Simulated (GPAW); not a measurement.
# TiNi (Pm-3m) in GPAW: further runs

One crystal, TiNi, is run at these levels: PBE+U; tasks: single point.

Program: GPAW 26.7.0. These are calculated values, not measurements. Logs are shortened: lines on timing, memory, paths and dates and some standing lists are left out, and cuts for length are marked. The log counts tension as positive stress, the text compression.

## 1. The structure

Symmetry: Pm-3m, No. 221, cubic system. The conventional cell has a = 2.988 Å, b = 2.988 Å, c = 2.988 Å, α = 90.00°, β = 90.00°, γ = 90.00°. Ni (site symmetry m-3m) is surrounded by 8 Ti at 2.59 Å. Ti (site symmetry m-3m) is surrounded by 8 Ni at 2.59 Å.

The cell comes from a database or a generator and needn't be the stable form of this composition.

## 2. Single point, PBE+U, collinear spin, ferromagnetic start

Contents of run.py:

```python
from ase.dft.bandgap import bandgap
from ase.io import read, write
from ase.units import GPa
from gpaw import GPAW, PW

atoms = read('TiNi.xyz')
atoms.set_initial_magnetic_moments([1.0, 1.0])

calc = GPAW(mode=PW(600),
            xc='PBE',
            kpts={'size': (7, 7, 7), 'gamma': True},
            occupations={'name': 'fermi-dirac', 'width': 0.05},
            setups={'Ni': ':d,4.0', 'Ti': ':d,6.0'},
            nbands=27,
            convergence={'density': 1e-05, 'energy': 1e-05},
            maxiter=150,
            txt='gpaw.txt')
atoms.calc = calc
energy = atoms.get_potential_energy()
forces = atoms.get_forces()
stress = atoms.get_stress()
calc.write('gs.gpw')
write('result.traj', atoms)
print(f'Energy: {energy:.6f} eV')
print('Forces (eV/A):')
print(forces.round(4))
print('Stress (GPa):', (stress / GPa).round(3))
print('Moments:', calc.get_magnetic_moments().round(3))
print('Fermi level:', round(calc.get_fermi_level(), 4), 'eV')
print(f'Gap: {bandgap(calc)[0]:.4f} eV, direct: {bandgap(calc, direct=True)[0]:.4f} eV')
```

Contents of TiNi.xyz:

```xyz
2
Lattice="2.9880661300 0.0000000000 0.0000000000 0.0000000000 2.9880661300 0.0000000000 0.0000000000 0.0000000000 2.9880661300" Properties=species:S:1:pos:R:3 pbc="T T T"
Ni     0.0000000000      0.0000000000      0.0000000000
Ti     1.4940330650      1.4940330650      1.4940330650
```

Potentials or basis: GPAW PAW data sets (gpaw-data 1.2.1), pw.

Run with:

```
$ OMP_NUM_THREADS=1 python run.py
```

gpaw.txt:

```text
__  _  _
 | _ |_)|_||  |
 |__||  | ||/\| - 26.7.0

Input parameters:
  mode=PW(ecut=600.0),
  convergence={'density': 1e-05, 'energy': 1e-05},
  kpts=MonkhorstPack(size=(7, 7, 7), gamma=True),
  maxiter=150,
  nbands=27,
  occupations=Occupations(name='fermi-dirac', width=0.05),
  setups={'Ni': ':d,4.0', 'Ti': ':d,6.0'},
  xc=XC(name='PBE')

Diagonalizing LCAO Hamiltonian
Converting LCAO to pw mode
   .------.
  /|      |
 * |      |
 | |  Ti  |
 | .------.
 |/      /
 Ni-----*

Atoms  # Å, Bohr magnetons
|   | symbol |        x |        y |        z |    initial magnetic moments |
|---|--------|----------|----------|----------|-----------------------------|
| 0 |     Ni | 0.000000 | 0.000000 | 0.000000 | ( 0.0000,  0.0000,  1.0000) |
| 1 |     Ti | 1.494033 | 1.494033 | 1.494033 | ( 0.0000,  0.0000,  1.0000) |

Unit cell  # Å
| periodic |        x |        y |        z |  lengths |    angles |
|----------|----------|----------|----------|----------|-----------|
|      yes | 2.988066 | 0.000000 | 0.000000 | 2.988066 | 90.000000 |
|      yes | 0.000000 | 2.988066 | 0.000000 | 2.988066 | 90.000000 |
|      yes | 0.000000 | 0.000000 | 2.988066 | 2.988066 | 90.000000 |

Number of symmetries: 48
Symmetry operations  # r_c * U_cc + t_c -> r_c
|    | kind |            matrix            |
|----|------|------------------------------|
|  0 |  E   |  1, 0, 0,  0, 1, 0,  0, 0, 1 |
|  1 |  σ   |  1, 0, 0,  0, 1, 0,  0, 0,-1 |
|  2 |  σ   |  1, 0, 0,  0, 0, 1,  0, 1, 0 |
|  3 |  C4  |  1, 0, 0,  0, 0, 1,  0,-1, 0 |
|  4 |  C4  |  1, 0, 0,  0, 0,-1,  0, 1, 0 |
|  5 |  σ   |  1, 0, 0,  0, 0,-1,  0,-1, 0 |
|  6 |  σ   |  1, 0, 0,  0,-1, 0,  0, 0, 1 |
|  7 |  C2  |  1, 0, 0,  0,-1, 0,  0, 0,-1 |
|  8 |  σ   |  0, 1, 0,  1, 0, 0,  0, 0, 1 |
|  9 |  C2  |  0, 1, 0,  1, 0, 0,  0, 0,-1 |
| 10 |  C3  |  0, 1, 0,  0, 0, 1,  1, 0, 0 |
| 11 |  S6  |  0, 1, 0,  0, 0, 1, -1, 0, 0 |
| 12 |  S6  |  0, 1, 0,  0, 0,-1,  1, 0, 0 |
| 13 |  C3  |  0, 1, 0,  0, 0,-1, -1, 0, 0 |
| 14 |  C4  |  0, 1, 0, -1, 0, 0,  0, 0, 1 |
| 15 |  S4  |  0, 1, 0, -1, 0, 0,  0, 0,-1 |
| 16 |  C3  |  0, 0, 1,  1, 0, 0,  0, 1, 0 |
| 17 |  S6  |  0, 0, 1,  1, 0, 0,  0,-1, 0 |
| 18 |  σ   |  0, 0, 1,  0, 1, 0,  1, 0, 0 |
| 19 |  C4  |  0, 0, 1,  0, 1, 0, -1, 0, 0 |
| 20 |  C2  |  0, 0, 1,  0,-1, 0,  1, 0, 0 |
| 21 |  S4  |  0, 0, 1,  0,-1, 0, -1, 0, 0 |
| 22 |  S6  |  0, 0, 1, -1, 0, 0,  0, 1, 0 |
| 23 |  C3  |  0, 0, 1, -1, 0, 0,  0,-1, 0 |
| 24 |  S6  |  0, 0,-1,  1, 0, 0,  0, 1, 0 |
| 25 |  C3  |  0, 0,-1,  1, 0, 0,  0,-1, 0 |
| 26 |  C4  |  0, 0,-1,  0, 1, 0,  1, 0, 0 |
| 27 |  σ   |  0, 0,-1,  0, 1, 0, -1, 0, 0 |
| 28 |  S4  |  0, 0,-1,  0,-1, 0,  1, 0, 0 |
| 29 |  C2  |  0, 0,-1,  0,-1, 0, -1, 0, 0 |
| 30 |  C3  |  0, 0,-1, -1, 0, 0,  0, 1, 0 |
| 31 |  S6  |  0, 0,-1, -1, 0, 0,  0,-1, 0 |
| 32 |  C4  |  0,-1, 0,  1, 0, 0,  0, 0, 1 |
| 33 |  S4  |  0,-1, 0,  1, 0, 0,  0, 0,-1 |
| 34 |  S6  |  0,-1, 0,  0, 0, 1,  1, 0, 0 |
| 35 |  C3  |  0,-1, 0,  0, 0, 1, -1, 0, 0 |
| 36 |  C3  |  0,-1, 0,  0, 0,-1,  1, 0, 0 |
| 37 |  S6  |  0,-1, 0,  0, 0,-1, -1, 0, 0 |
| 38 |  σ   |  0,-1, 0, -1, 0, 0,  0, 0, 1 |
| 39 |  C2  |  0,-1, 0, -1, 0, 0,  0, 0,-1 |
| 40 |  σ   | -1, 0, 0,  0, 1, 0,  0, 0, 1 |
| 41 |  C2  | -1, 0, 0,  0, 1, 0,  0, 0,-1 |
| 42 |  C2  | -1, 0, 0,  0, 0, 1,  0, 1, 0 |
| 43 |  S4  | -1, 0, 0,  0, 0, 1,  0,-1, 0 |
| 44 |  S4  | -1, 0, 0,  0, 0,-1,  0, 1, 0 |
| 45 |  C2  | -1, 0, 0,  0, 0,-1,  0,-1, 0 |
| 46 |  C2  | -1, 0, 0,  0,-1, 0,  0, 0, 1 |
| 47 |  i   | -1, 0, 0,  0,-1, 0,  0, 0,-1 |

BZ-sampling:
  Number of BZ points: 343
  Number of IBZ points: 20

  Monkhorst-Pack size: [7, 7, 7]
  Monkhorst-Pack shift: [0, 0, 0]

K-points  # in reciprocal-cell coordinates
|     |                                coordinates |     weight |
|-----|--------------------------------------------|------------|
|   0 | (  0.00000000,   0.00000000,   0.00000000) | 0.00291545 |
|   1 | (  0.14285714,   0.00000000,   0.00000000) | 0.01749271 |
|   2 | (  0.14285714,   0.14285714,   0.00000000) | 0.03498542 |
|   3 | (  0.14285714,   0.14285714,   0.14285714) | 0.02332362 |
|   4 | (  0.28571429,   0.00000000,   0.00000000) | 0.01749271 |
|   5 | (  0.28571429,   0.14285714,   0.00000000) | 0.06997085 |
|   6 | (  0.28571429,   0.14285714,   0.14285714) | 0.06997085 |
|   7 | (  0.28571429,   0.28571429,   0.00000000) | 0.03498542 |
|   8 | (  0.28571429,   0.28571429,   0.14285714) | 0.06997085 |
|   9 | (  0.28571429,   0.28571429,   0.28571429) | 0.02332362 |
| ... |                                            |            |
|  19 | (  0.42857143,   0.42857143,   0.42857143) | 0.02332362 |

Plane wave coefficients: 905
Cutoff: 600.0 eV

Spin-components: 2 (collinear spins)
Bands:           27
Projectors:      12
Spin-degeneracy: 1
Datatype:        complex128

Parallelization:
  kpt:    1
  domain: 1
  band:   1

Density:
  Valence electrons: 28.0
  Components: 2
  Grid points: [18 18 18]
  Charge: 0.0  # |e|

Potential:
  Grid points: [18 18 18]

species:
  Ni:
    name:    Nickel
    Z:       28.0
    valence: 16
    core:    12
    charge:  0.0  # [|e|]
    Hubbard: {U: 4.0,  # eV
              l: 2,
              scale: True}
    compensation charges:
      type: gauss
      rc: 0.36  # [Å]
      lmax: 2
    cutoffs:
      filter: 2.14  # [Å]
      core: 1.98  # [Å]
    projectors
    | kind |    occ | energy [eV] | rcut [Å] |
    |------|--------|-------------|----------|
    |   4s |  2.000 |      -5.642 |    1.164 |
    |   3p |  6.000 |     -71.394 |    1.207 |
    |   4p |  0.000 |      -1.226 |    1.207 |
    |   3d |  8.000 |      -8.875 |    1.138 |
    |    s |        |      21.570 |    1.164 |
    |    d |        |      18.337 |    1.138 |

    Using partial waves for Ni as LCAO basis

  Ti:
    name:    Titanium
    Z:       22.0
    valence: 12
    core:    10
    charge:  0.0  # [|e|]
    Hubbard: {U: 6.0,  # eV
              l: 2,
              scale: True}
    compensation charges:
      type: gauss
      rc: 0.38  # [Å]
      lmax: 2
    cutoffs:
      filter: 2.23  # [Å]
      core: 1.02  # [Å]
    projectors
    | kind |    occ | energy [eV] | rcut [Å] |
    |------|--------|-------------|----------|
    |   3s |  2.000 |     -62.623 |    1.270 |
    |   4s |  2.000 |      -4.466 |    1.270 |
    |   3p |  6.000 |     -38.862 |    1.058 |
    |   4p |  0.000 |      -1.466 |    1.058 |
    |   3d |  2.000 |      -4.258 |    1.058 |
    |    d |        |      22.953 |    1.058 |

    Using partial waves for Ti as LCAO basis

Reference energy: -64592.012729  # eV

eigensolver:
  PPCG
  Converge bands: occupied
  niter=2

density mixing:
  MSR1-Mixer
  Pratt-step length: 0.05
  Maximum mixing coefficient: 0.75
  Old densities: 10
  SVD Regularization: 0.005
  Good broyden scale: 1.0
  Trust region scale: 1.0
  Backstep threshold: 4.0
  History deletion threshold: 6.0
  Fourier metric: weight=20.0, sigma=0.015

occupation numbers:
  Fermi-Dirac:
    width: 0.0500  # eV

poisson solver:
  ecut: 4800.0  # eV

xc functional:
  name: PBE with 2 nearest neighbor stencil

convergence criteria:
- Maximum integral of absolute [dens]ity change: 1e-05 electrons / valence electron
- Maximum [total energy] change in last 3 cyles: 1e-05 eV / valence electron
- Maximum integral of absolute [eigenst]ate change: 4e-08 eV^2 / valence electron
maximum number of iterations: 150

SCF iterations
|iter     | |      energy | eigst |  dens |  magmom |
|---------|-|-------------|-------|-------|---------|
|iter:   1| |  -10.704538 | -0.01 |       |  +2.0044|
|iter:   2| |   -9.161606 | -2.20 | -0.81 |  +1.9267|
|iter:   3| |   -7.839912 | -1.55 | -0.88 |  +1.5039|
|iter:   4| |   -7.825189 | -2.04 | -1.23 |  +1.5562|
|iter:   5| |   -7.621097 | -2.75 | -1.21 |  +1.3823|
|iter:   6| |   -7.712850 | -2.93 | -1.84 |  +1.3839|
|iter:   7| |   -7.807659 | -3.24 | -1.79 |  +1.4054|
|iter:   8| |   -7.863718 | -3.79 | -1.74 |  +1.5452|
|iter:   9| |   -7.832058 | -4.54 | -1.84 |  +1.5010|
|iter:  10| |   -7.943487 | -3.27 | -1.86 |  +1.7157|
|iter:  11| |   -8.081290 | -3.23 | -1.92 |  +1.9660|
|iter:  12| |   -8.244401 | -2.80 | -2.02 |  +2.1770|
|iter:  13| |   -8.259298 | -3.90 | -1.90 |  +2.0212|
|iter:  14| |   -8.311333 | -2.35 | -2.03 |  +2.2759|
|iter:  15| |   -8.337435 | -3.29 | -1.75 |  +2.0316|
|iter:  16| |   -8.165566 | -2.13 | -2.24 |  +2.2833|
|iter:  17| |   -8.338474 | -2.15 | -1.79 |  +1.9895|
|iter:  18| |   -8.311366 | -3.14 | -2.32 |  +1.9329|
|iter:  19| |   -8.330520 | -3.80 | -2.31 |  +1.9676|
|iter:  20| |   -8.342664 | -3.60 | -2.58 |  +1.9940|
|iter:  21| |   -8.343860 | -4.71 | -2.84 |  +1.9966|
|iter:  22| |   -8.344451 | -4.58 | -3.01 |  +2.0004|
|iter:  23| |   -8.344460 | -5.65 | -3.81 |  +2.0015|
|iter:  24| |   -8.344465c| -7.19 | -4.08 |  +2.0016|
|iter:  25| |   -8.344463c| -7.50c| -4.55 |  +2.0016|
|iter:  26| |   -8.344463c| -7.67c| -5.04c|  +2.0016|

Converged in 26 steps
Energy contributions relative to reference atoms: (reference = -64592.012729)

Energy contributions:
  Kinetic:          35.574526
  Coulomb:         -27.175865
  Zero:             -0.008797
  External:          0.000000
  Xc:              -16.734033
  Entropy:          -0.000587
  Spinorbit:         0.000000
  ----------------------------
  Free energy:      -8.344756
  Extrapolated:     -8.344463

dipole moment: (-6.029251, -6.029251, -6.029251)  # |e|*Ang

Total magnetic moment: (0.000000, 0.000000, 2.001622)

Local magnetic moments
|        x |        y |        z |
|----------|----------|----------|
| 0.000000 | 0.000000 | 0.766901 |  # Ni   0
| 0.000000 | 0.000000 | 1.143832 |  # Ti   1

Fermi level: 9.248
Eigenvalues  # (at kpt = [0.000, 0.000, 0.000])
| band index |      eig [eV] | occ [0-1] |      eig [eV] | occ [0-1] |
|------------|---------------|-----------|---------------|-----------|
|          0 |       -53.842 |     1.000 |       -52.857 |     1.000 |
|        ... |               |           |               |           |
|          6 |       -23.861 |     1.000 |       -22.629 |     1.000 |
|          7 |         1.562 |     1.000 |         1.638 |     1.000 |
|          8 |         3.917 |     1.000 |         6.771 |     1.000 |
|          9 |         3.917 |     1.000 |         6.771 |     1.000 |
|         10 |         6.557 |     1.000 |         7.168 |     1.000 |
|         11 |         6.557 |     1.000 |         7.168 |     1.000 |
|         12 |         6.557 |     1.000 |         7.168 |     1.000 |
|         13 |         7.600 |     1.000 |        13.105 |     0.000 |
|         14 |         7.600 |     1.000 |        13.105 |     0.000 |
|         15 |        15.056 |     0.000 |        15.586 |     0.000 |
|         16 |        15.056 |     0.000 |        15.586 |     0.000 |
|         17 |        15.056 |     0.000 |        15.586 |     0.000 |
|         18 |        18.156 |     0.000 |        18.130 |     0.000 |
|         19 |        18.156 |     0.000 |        18.130 |     0.000 |
|         20 |        18.156 |     0.000 |        18.130 |     0.000 |
|         21 |        23.467 |     0.000 |        26.447 |     0.000 |
|        ... |               |           |               |           |
|         26 |        30.458 |     0.000 |        30.440 |     0.000 |

Gap: 0.397 eV
Transition (v -> c):
  (s=1, k=16, n=12, [0.43, 0.43, 0.00]) -> (s=0, k=19, n=15, [0.43, 0.43, 0.43])
Direct/indirect transitions are different
Direct gap: 0.474 eV
Transition at: (s=0, k=19, n=14, [0.43, 0.43, 0.43])

Forces  # eV/Ang
|        x |        y |        z |
|----------|----------|----------|
|  0.00000 |  0.00000 |  0.00000 |  # Ni   0
| -0.00000 | -0.00000 | -0.00000 |  # Ti   1

Stress tensor  # eV/Ang^3
|         x |         y |         z |
|-----------|-----------|-----------|
| -0.155025 | -0.000000 |  0.000000 |
| -0.000000 | -0.155025 |  0.000000 |
|  0.000000 |  0.000000 | -0.155025 |

# Writing to gs.gpw (mode='')
```

Wall time 61 s (1 thread of Arm Neoverse V1, shared host); peak memory 0.16 GiB.

What came out:

```
Free energy            : -8.3448 eV
Pressure               : 24.8 GPa
Band gap on the k mesh : 0.40 eV, indirect (least direct gap 0.47 eV)
Net moment             : 2.00 μB per cell
Site moments           : Ni +0.77; Ti +1.14 μB
```

Caveat: the stock nickel data set gives pressures a few GPa off other programs; an odd mesh through Γ misses points on the zone boundary, where band edges often lie; the U is typed as a test and isn't derived for this compound.

## 3. Single point, PBE+U, collinear spin, antiferromagnetic start

run.py, as its differences from that of step 2:

```diff
@@ -2,7 +2,8 @@
 from ase.io import read, write
-from ase.units import GPa
+from ase.units import Bohr, GPa
 from gpaw import GPAW, PW
+from gpaw.elf import elf_from_dft_calculation
 
 atoms = read('TiNi.xyz')
-atoms.set_initial_magnetic_moments([1.0, 1.0])
+atoms.set_initial_magnetic_moments([1.0, -1.0])
 
@@ -30 +31,7 @@
 print(f'Gap: {bandgap(calc)[0]:.4f} eV, direct: {bandgap(calc, direct=True)[0]:.4f} eV')
+
+# fields on the real-space grid
+write('density.cube', atoms, data=calc.get_pseudo_density() * Bohr**3)
+write('potential.cube', atoms, data=calc.get_electrostatic_potential())
+write('spin.cube', atoms, data=(calc.get_pseudo_density(spin=0) - calc.get_pseudo_density(spin=1)) * Bohr**3)
+write('elf.cube', atoms, data=elf_from_dft_calculation(calc).data)
```

TiNi.xyz is that of step 2.

Potentials or basis: GPAW PAW data sets (gpaw-data 1.2.1), pw.

Run with:

```
$ OMP_NUM_THREADS=1 python run.py
```

It took 4.3 min on 1 thread of Arm Neoverse V1, shared host; peak memory 0.16 GiB.

Results (log left out):

```
Free energy            : -7.7328 eV
Pressure               : 9.3 GPa
Band gap on the k mesh : none (metal or under the smearing width)
Net moment             : -0.43 μB per cell
Site moments           : Ni +0.06; Ti -0.34 μB
```

Levels at points of the mesh, in eV from the Fermi level:
Spin up:
```tsv
k point	band 11	band 12	band 13	band 14	band 15	band 16
(0.00, 0.00, 0.00)	-2.38	-2.38	-2.38	1.28	1.28	3.22
```
Spin down:
```csv
k point,band 10,band 11,band 12,band 13,band 14,band 15,band 16,band 17,band 18,band 19
"(0.00, 0.00, 0.00)",-4.28,-2.24,-2.24,-2.24,0.30,0.30,2.58,2.58,2.58,8.25
```

Caveat: the stock nickel data set gives pressures a few GPa off other programs; the U is typed as a test and isn't derived for this compound.

## 4. Single point, PBE+U, collinear spin, ferrimagnetic start

run.py, as its differences from that of step 3:

```diff
@@ -1,3 +1,4 @@
+from ase import Atoms
 from ase.dft.bandgap import bandgap
-from ase.io import read, write
+from ase.io import write
 from ase.units import Bohr, GPa
@@ -6,4 +7,10 @@
 
-atoms = read('TiNi.xyz')
-atoms.set_initial_magnetic_moments([1.0, -1.0])
+atoms = Atoms(['Ni', 'Ti'],
+              cell=[[2.98806613, 0.0, 0.0],
+                    [0.0, 2.98806613, 0.0],
+                    [0.0, 0.0, 2.98806613]],
+              scaled_positions=[[0.0, 0.0, 0.0],
+                                [0.5, 0.5, 0.5]],
+              pbc=True)
+atoms.set_initial_magnetic_moments([1.0, -0.5])
```

Potentials or basis: GPAW PAW data sets (gpaw-data 1.2.1), pw.

Run with:

```
$ OMP_NUM_THREADS=1 python run.py
```

gpaw.txt:

```text
__  _  _
 | _ |_)|_||  |
 |__||  | ||/\| - 26.7.0

Input parameters:
  mode=PW(ecut=600.0),
  convergence={'density': 1e-05, 'energy': 1e-05},
  kpts=MonkhorstPack(size=(7, 7, 7), gamma=True),
  maxiter=150,
  nbands=27,
  occupations=Occupations(name='fermi-dirac', width=0.05),
  setups={'Ni': ':d,4.0', 'Ti': ':d,6.0'},
  xc=XC(name='PBE')

Diagonalizing LCAO Hamiltonian
Converting LCAO to pw mode
   .------.
  /|      |
 * |      |
 | |  Ti  |
 | .------.
 |/      /
 Ni-----*

Atoms  # Å, Bohr magnetons
|   | symbol |        x |        y |        z |    initial magnetic moments |
|---|--------|----------|----------|----------|-----------------------------|
| 0 |     Ni | 0.000000 | 0.000000 | 0.000000 | ( 0.0000,  0.0000,  1.0000) |
| 1 |     Ti | 1.494033 | 1.494033 | 1.494033 | ( 0.0000,  0.0000, -0.5000) |

Unit cell  # Å
| periodic |        x |        y |        z |  lengths |    angles |
[... 261 lines left out ...]

Local magnetic moments
|        x |        y |         z |
|----------|----------|-----------|
| 0.000000 | 0.000000 |  0.155164 |  # Ni   0
| 0.000000 | 0.000000 | -0.709768 |  # Ti   1

Fermi level: 9.699
Eigenvalues  # (at kpt = [0.000, 0.000, 0.000])
| band index |      eig [eV] | occ [0-1] |      eig [eV] | occ [0-1] |
|------------|---------------|-----------|---------------|-----------|
|          0 |       -52.981 |     1.000 |       -52.792 |     1.000 |
|        ... |               |           |               |           |
|          5 |       -24.580 |     1.000 |       -25.365 |     1.000 |
|          6 |       -24.580 |     1.000 |       -25.365 |     1.000 |
|          7 |         1.716 |     1.000 |         1.495 |     1.000 |
|          8 |         5.795 |     1.000 |         5.600 |     1.000 |
|          9 |         5.795 |     1.000 |         5.600 |     1.000 |
|         10 |         7.246 |     1.000 |         7.600 |     1.000 |
[... 8 lines left out ...]
|         19 |        18.280 |     0.000 |        17.968 |     0.000 |
|         20 |        18.280 |     0.000 |        17.968 |     0.000 |
|        ... |               |           |               |           |
|         26 |        30.583 |     0.000 |        30.280 |     0.000 |

No gap
No difference between direct/indirect transitions

Forces  # eV/Ang
|        x |        y |       z |
|----------|----------|---------|
| -0.00000 | -0.00000 | 0.00000 |  # Ni   0
|  0.00000 | -0.00000 | 0.00000 |  # Ti   1

Stress tensor  # eV/Ang^3
|         x |         y |         z |
|-----------|-----------|-----------|
| -0.083180 |  0.000000 |  0.000000 |
|  0.000000 | -0.083180 |  0.000000 |
|  0.000000 |  0.000000 | -0.083180 |

# Writing to gs.gpw (mode='')
```

It took 99 s on 1 thread of Arm Neoverse V1, shared host; peak memory 0.16 GiB.

Results:

| Item | Value |
| --- | --- |
| Free energy | -7.8058 eV |
| Pressure | 13.3 GPa |
| Band gap on the k mesh | none (metal or under the smearing width) |
| Net moment | -0.78 μB per cell |
| Site moments | Ni +0.16; Ti -0.71 μB |

Caveat: the stock nickel data set gives pressures a few GPa off other programs; the U is typed as a test and isn't derived for this compound.

## 5. Overview

| spin | gap on the mesh (eV) | pressure (GPa) | moment (μB) |
| --- | --- | --- | --- |
| collinear, ferromagnetic start | 0.40 | 24.8 | 2.00 |
| collinear, antiferromagnetic start | none | 9.3 | 0.43 |
| collinear, ferrimagnetic start | none | 13.3 | 0.78 |

Alike in all rows: task single point; level PBE+U; potentials or basis GPAW PAW data sets (gpaw-data 1.2.1), pw; Ni d U = 4 eV, Ti d U = 6 eV; cell as given; k mesh 7 × 7 × 7; cutoff (eV) 600; smearing fermi-dirac 0.05 eV.

On the cell as given the gap runs from zero (PBE+U) to 0.40 eV (PBE+U).

Caveats: the stock nickel data set gives pressures a few GPa off other programs; the U is typed as a test and isn't derived for this compound; an odd mesh through Γ misses points on the zone boundary, where band edges often lie (some runs).

Absolute energies hang on the potentials; compare differences alone.
